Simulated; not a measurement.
HfN: equation of state with RPBE+D3(BJ)

HfN:

```
Hf N
1.0
     0.00000    2.25600    2.25600
     2.25600    0.00000    2.25600
     2.25600    2.25600    0.00000
Hf N
1 1
Direct
  0.00000 0.00000 0.00000
  0.50000 0.50000 0.50000
```

```
Program             : unnamed code
Task                : equation of state
Functional          : RPBE
Dispersion          : D3(BJ)
Potentials or basis : all-electron LAPW, relativistic spinors
Basis error allowed : 0.0005 eV/atom
k mesh              : 8 × 8 × 8
Occupations         : gaussian, width 0.15 eV
Spin                : spin-orbit coupling, no magnetisation
```

| Property | Result |
| --- | --- |
| Equilibrium volume | 10.58 Å³/atom (rough: see the caveat) |
| Bulk modulus | 349 GPa (rough) |

Energy against volume, from the lowest point:
| volume (Å³/atom) | energy (meV/atom) |
| --- | --- |
| 10.793 | 0.00 |
| 11.023 | 14.28 |
| 11.252 | 37.30 |
| 11.482 | 68.16 |
| 11.712 | 106.03 |
| 11.941 | 150.17 |
| 12.171 | 199.92 |

All runs of the series together: 5 min on 1 thread of Intel(R) Xeon(R) 6975P-C (Granite Rapids), with other jobs on the host.

Caveat: the minimum lies near or beyond the end of the volumes run.
